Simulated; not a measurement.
Crystal: NaNiO2.

```xyz
4
Lattice="1.4726 0.8502 5.1728 -1.4726 0.8502 5.1728 0.0000 -1.7004 5.1728" Properties=species:S:1:pos:R:3 pbc="T T T"
Ni    0.0000    0.0000    0.0000
Na    0.0000    0.0000    7.7593
O     0.0000    0.0000   11.3446
O     0.0000    0.0000    4.1740
```

Measurements of this composition are mostly on another form, of space group No. 12.

Base run:

| Quantity | Value |
| --- | --- |
| Program | unnamed code |
| Functional | LDA |
| Potentials or basis | all-electron LAPW, scalar-relativistic |
| Cutoff | 395 eV (chosen from the basis error) |
| Basis error allowed | 0.002 eV/atom |
| k mesh | 10 × 10 × 10 |
| Occupations | fermi-dirac, width 0.05 eV |
| Spin | collinear spin, ferromagnetic start |
| Starting moments | [1.0, 0.0, 0.0, 0.0] μB |

Its results: pressure -7.9 GPa; net moment 1.00 μB per cell; site moments Ni +0.72; Na +0.01; O +0.12 μB; largest force 0.529 eV/Å.

Problem. The run is repeated on the same cell with these changes: functional from LDA to PBEsol. What comes out?

Solution. Pressure -1.2 GPa; net moment 1.00 μB per cell; site moments Ni +0.76; Na +0.01; O +0.10 μB; largest force 0.317 eV/Å.

PBEsol binds less tightly than LDA, so the same cell stands under more pressure.

Caveats: a cell with one magnetic atom can't hold antiferromagnetic order, which such compounds often take.

Wall times with 4 atoms in the input: LDA band structure, 37 s; PBEsol band structure, 38 s. They ran on 4 threads of Arm Neoverse V2. Launch command: `dft run input.yaml --threads 4 --pin off --max-ram 12288MiB --backend cpu --events-out ev --progress --plain --runs-dir out`. This isn't a like-for-like benchmark. The hosts were shared, so the times are rough. The program was a development build.
